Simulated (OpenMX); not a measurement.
Write the native input for OpenMX 3.8.5 that does the following.

* Task: single point
* Functional: PBE
* Potentials or basis: OpenMX 2013 PBE set, Y8.0-s3p2d2, N6.0-s2p2d1, grid cutoff 400 Ry
* k mesh: 7 × 7 × 7
* Occupations: fermi-dirac, width 0.05 eV
* Spin: no spin polarisation
* Mixing scheme: rmm-diisk
* SCF threshold: 1e-08 Ha
* Solver: band
* Max SCF cycles: 100

The system is YN.

```
Y N
1.0
     0.00000    2.64799    2.64799
     2.64799    0.00000    2.64799
     2.64799    2.64799    0.00000
Y N
1 1
Direct
  0.00642 0.00506 0.99128
  0.24980 0.25793 0.24602
```

The cell comes from a database or a generator and needn't be the stable form of this composition.

The cell isn't the ideal one: atoms moved at random, drawn with an rms of 0.05 Å.

One way to write it, as run:

YN.dat

```
System.CurrrentDirectory             ./
System.Name                          YN
DATA.PATH                            ./DFT_DATA13
level.of.stdout                      1
level.of.fileout                     1
Species.Number                       2
<Definition.of.Atomic.Species
  Y   Y8.0-s3p2d2            Y_PBE13
  N   N6.0-s2p2d1            N_PBE13
Definition.of.Atomic.Species>

Atoms.Number                         2
Atoms.SpeciesAndCoordinates.Unit     FRAC
<Atoms.SpeciesAndCoordinates
    1  Y     0.0064190000    0.0050590000   -0.0087160000   5.500  5.500
    2  N     0.2498020000    0.2579250000    0.2460230000   2.500  2.500
Atoms.SpeciesAndCoordinates>

Atoms.UnitVectors.Unit               Ang
<Atoms.UnitVectors
     0.0000000000    2.6479930000    2.6479930000
     2.6479930000    0.0000000000    2.6479930000
     2.6479930000    2.6479930000    0.0000000000
Atoms.UnitVectors>

scf.XcType                           GGA-PBE
scf.SpinPolarization                 off
scf.ElectronicTemperature            580.226
scf.energycutoff                     400.0
scf.maxIter                          100
scf.EigenvalueSolver                 band
scf.Kgrid                            7 7 7
scf.Mixing.Type                      rmm-diisk
scf.Init.Mixing.Weight               0.05
scf.Min.Mixing.Weight                0.001
scf.Max.Mixing.Weight                0.3
scf.Mixing.History                   25
scf.Mixing.StartPulay                8
scf.criterion                        1.0e-8
scf.stress.tensor                    on
MD.Type                              nomd
```

Potentials or basis: OpenMX 2013 PBE set, Y8.0-s3p2d2, N6.0-s2p2d1, grid cutoff 400 Ry.

Run with:

```sh
$ openmx YN.dat -nt 1 > YN.std
```

Results of the run:

* Pressure: -0.2 GPa
* Largest force: 0.158 eV/Å
* Band gap on the k mesh: 2.27 eV, indirect (least direct gap 2.28 eV)
* Mulliken charges: Y +1.16; N -1.16 e

Caveat: Mulliken charges move with the basis; an odd mesh through Γ misses points on the zone boundary, where band edges often lie; the basis of atomic orbitals isn't converged, which shifts pressures, moduli and gaps.

Wall time 73 s on 1 thread of Arm Neoverse V1, with other jobs on the host, peak memory 0.63 GiB.
